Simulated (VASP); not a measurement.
# ZrSiO4 (Zircon) under changes of volume

One of the cells (11.098 Å³/atom); the others are scaled copies at fixed shape and fractional positions:

```
CELL_PARAMETERS angstrom
-3.32538 3.32538 3.01081
3.32538 -3.32538 3.01081
3.32538 3.32538 -3.01081
ATOMIC_POSITIONS crystal
Zr 0.00000 0.00000 0.00000
Zr 0.75000 0.25000 0.50000
Si 0.50000 0.50000 0.00000
Si 0.25000 0.75000 0.50000
O 0.67970 0.49580 0.81610
O 0.24580 0.92970 0.31610
O 0.67970 0.86360 0.18390
O 0.61360 0.92970 0.68390
O 0.07030 0.38640 0.31610
O 0.50420 0.32030 0.18390
O 0.07030 0.75420 0.68390
O 0.13640 0.32030 0.81610
```

| Quantity | Value |
| --- | --- |
| Program | VASP 6.6.1 |
| Functional | PBE |
| Potentials or basis | VASP PAW PBE potentials, release 64 (Zr_sv, Si, O) |
| Cutoff | 520 eV |
| k mesh | 6 × 6 × 6 |
| Occupations | fermi-dirac, width 0.05 eV |
| Spin | no spin polarisation |

| volume (Å³/atom) | energy over the lowest point (meV/atom) | pressure (GPa) | gap on the mesh (eV) | largest force (eV/Å) |
| --- | --- | --- | --- | --- |
| 10.228 | ? | ? | ? | ? |
| 10.445 | 41.44 | 18.3 | 4.95 | 0.772 |
| 10.663 | 20.29 | 12.4 | 4.84 | 0.565 |
| 11.098 | 0.29 | 2.2 | 4.64 | 0.191 |
| 11.316 | 0.00 | -2.2 | 4.54 | 0.044 |
| 11.533 | 5.38 | -6.1 | 4.44 | 0.150 |

Problem. What does the run at 10.228 Å³/atom give?

Solution. Energy over the lowest point 71.06 meV/atom; pressure 24.9 GPa; gap on the mesh 5.06 eV; largest force 0.993 eV/Å.

Worked out: A Birch-Murnaghan fit of order 3 (a polynomial in V^(-2/3)) to the other rows has its minimum at 11.22 Å³/atom with B0 = V·E''(V) = 225 GPa and B' = 4.1 at fixed shape and positions, which overstates the stiffness. It gives 70.91 meV/atom at 10.228 Å³/atom, against the run's 71.06, and -dE/dV = 25.1 GPa, against 24.9. A straight line through the other rows of the gap, of slope -5.12 eV per unit of ln V, extrapolates to 5.06 eV, against the run's 5.06.

Energies are extrapolated to zero smearing.

A mesh can miss the band edges. Spin-orbit coupling on Zr is left out.

Run times: 6 timed runs behind this (PBE equation of state; inputs of 12 atoms) took 4.5 to 7.2 min of wall time each (median 5.1 min), on one MPI rank of Intel Xeon Platinum 8375C (Ice Lake). Launch command: `mpirun -np 1 vasp_std > vasp.out`. The hosts were shared, so the times are rough.
